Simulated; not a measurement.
## CsH: strain and displacement

```
Cs H
1.0
     0.00000    3.18800    3.18800
     3.18800    0.00000    3.18800
     3.18800    3.18800    0.00000
Cs H
1 1
Direct
  0.00000 0.00000 0.00000
  0.50000 0.50000 0.50000
```

Atoms are numbered in the order listed.

The cell is COD entry 9008622, as deposited and not checked against the literature; nothing was relaxed.

Spin–orbit coupling is left out, though it moves levels of the heavy atoms by tenths of an eV or more.

All numbers below come from DFT, PBEsol, all-electron LAPW, scalar-relativistic.

The runs use a Γ-centred 8×8×8 k mesh, Fermi–Dirac smearing of 0.03 eV, basis error target 0.5 meV/atom, no spin polarisation.

The unchanged cell is at -0.52 GPa.

x, y and z are the Cartesian axes of the cell as listed; fractional coordinates follow a strain, and an engineering shear is twice the off-diagonal strain component.

**Question.** With this change (equal xy, yz and zx engineering shear strains of -2 %), what becomes of the energy and stress and gap?

**Answer.** Energy change under 1 meV/atom; stress change (xx, yy, zz, yz, xz, xy) 0.00, 0.00, 0.00, 0.10, 0.10, 0.10 GPa, compression positive; gap on the k mesh 2.15 → 2.12 eV.

**Question.** With this change (equal xy, yz and zx engineering shear strains of -1 %), what becomes of the energy and stress and gap?

**Answer.** Energy change under 1 meV/atom; stress change (xx, yy, zz, yz, xz, xy) 0.00, 0.00, 0.00, 0.05, 0.05, 0.05 GPa, compression positive; gap on the k mesh 2.15 → 2.13 eV.

**Question.** With this change (equal xy, yz and zx engineering shear strains of +1 %), what becomes of the energy and stress and gap?

**Answer.** Energy change under 1 meV/atom; stress change (xx, yy, zz, yz, xz, xy) 0.00, 0.00, 0.00, -0.06, -0.06, -0.06 GPa, compression positive; gap on the k mesh 2.15 → 2.14 eV.

**Question.** With this change (equal xy, yz and zx engineering shear strains of +2 %), what becomes of the energy and stress and gap?

**Answer.** Energy change under 1 meV/atom; stress change (xx, yy, zz, yz, xz, xy) 0.00, 0.00, 0.00, -0.12, -0.12, -0.12 GPa, compression positive; gap on the k mesh 2.15 → 2.12 eV.

Timing: 5 timed runs behind this (inputs of 2 atoms) took 3.9 to 8 s of wall time each (median 4 s), on one thread of Arm Neoverse V2 or Intel Xeon 6975P-C (Granite Rapids). Launch command: `dft run input.yaml --threads 1 --pin off --max-ram 3072MiB --backend cpu --events-out ev --progress --plain --runs-dir out`. The hosts were shared, and the program was a development build.
